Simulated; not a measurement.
**BeH4NF3 — electric field gradients**

The cell is a Materials Project structure (computed, not necessarily an observed phase).

Space group P2_12_12_1 (No. 19); a = 4.3714, b = 6.0178, c = 13.9582 Å.

```
site  Wyckoff  site symmetry       x       y       z
  Be       4a              1  0.5915  0.5286  0.6184
  H5       4a              1  0.0051  0.0566  0.7164
  H9       4a              1  0.2105  0.9516  0.6246
 H13       4a              1  0.8203  0.9478  0.6230
 H17       4a              1  0.0075  0.1974  0.6121
   N       4a              1  0.0125  0.0378  0.6433
 F25       4a              1  0.8673  0.4486  0.5669
 F29       4a              1  0.4323  0.3803  0.6853
 F33       4a              1  0.5133  0.7688  0.6084
```

One atom of each set is listed.

The numbers come from a DFT calculation (PBE, plane waves and PAW, scalar-relativistic, 420 eV cutoff, Γ-centred 6×4×2 k-points, Fermi–Dirac smearing 0.02 eV).

V_zz is the principal component of the electric field gradient with the largest magnitude, η = (V_xx − V_yy)/V_zz and C_Q = eQV_zz/h.

9Be: I = 3/2, Q = 52.88 mb; ²H: I = 1, Q = 2.858 mb; ¹⁴N: I = 1, Q = 20.44 mb. Quadrupole moments are those of Pyykkö's year-2017 table.

```
site  atoms                              first shell  V_zz (10²¹ V/m²)     η  C_Q (MHz)
  Be      4                       3 F at 1.47–1.49 Å              1.18  0.16       1.51
  H5      4                            1 N at 1.03 Å              3.32  0.02      0.230
  H9      4        1 N at 1.04 Å; also 1 F at 1.74 Å              2.60  0.01      0.180
 H13      4        1 N at 1.04 Å; also 1 F at 1.73 Å              2.64  0.00      0.182
 H17      4        1 N at 1.05 Å; also 1 F at 1.75 Å              2.34  0.05      0.162
   N      4                       4 H at 1.03–1.05 Å              1.50  0.08      0.743
 F25      4       1 Be at 1.48 Å; also 1 H at 1.75 Å              5.41  0.53          –
 F29      4  1 Be at 1.47 Å; also 2 H at 2.39–2.58 Å              5.32  0.57          –
 F33      4  1 Be at 1.49 Å; also 2 H at 1.73–1.74 Å              6.38  0.73          –
```

At H5, H9, H13 and H17 V_zz points along its bond to N (within 2°) in each case. At F25, F29 and F33 V_zz points along its bond to Be (within 9°) in each case. At Be V_zz stands upright on the plane through its three neighbours (within 1°).

F has no stable isotope with a ground-state quadrupole moment in the table, so no C_Q is given.

The largest force is 0.4 eV/Å, so the atoms aren't at the calculated equilibrium and relaxing them would move these values. The lattice is static: at room temperature ammonium may turn and average the couplings of its hydrogen.

The run behind this (36 atoms in its input) took 2.1 min of wall time on one thread of Arm Neoverse V1. Command: `dft run input.yaml --threads 1 --pin off --max-ram 2560MiB --backend cpu --events-out ev --progress --plain --runs-dir out`. The host was shared, and the program was a development build.
